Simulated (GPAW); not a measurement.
# TiOs in GPAW: the effect of Hubbard term

Crystal: TiOs.

```
Os Ti
1.0
     3.08000    0.00000    0.00000
     0.00000    3.08000    0.00000
     0.00000    0.00000    3.08000
Os Ti
1 1
Direct
  0.00000 0.00000 0.00000
  0.50000 0.50000 0.50000
```

Alike in all runs:

- Program: GPAW 26.7.0
- Task: density of states
- Functional: PBE
- Potentials or basis: GPAW PAW data sets (gpaw-data 1.2.1)
- Cutoff: 600 eV
- Basis: pw
- k mesh: 9 × 9 × 9
- Occupations: fermi-dirac, width 0.05 eV
- Spin: no spin polarisation
- Maxiter: 150
- k mesh for the DOS: 13 × 13 × 13
- Dos width: 0 eV

| Hubbard term | pressure (GPa) |
| --- | --- |
| none | ? |
| Os d U = 2 eV, Ti d U = 2 eV | 5.3 |
| Os d U = 3 eV, Ti d U = 3 eV | 6.6 |
| Os d U = 4 eV, Ti d U = 4 eV | 8.1 |

Q: What does the run with Hubbard term none give?

A: Pressure 3.2 GPa.

Worked out: A straight line through the other rows of the pressure, of slope 1.4 GPa per eV, extrapolates to 2.5 GPa, against the run's 3.2.

Caveats: U without spin polarisation on a metal has little footing (some runs); the U is typed as a test and isn't derived for this compound (some runs).

Time and hardware: 4 timed runs behind this (inputs of 2 atoms) needed 1.8 to 1.9 min of wall time each, on one thread of Arm Neoverse V2. The hosts were shared with other jobs, which can slow a run.
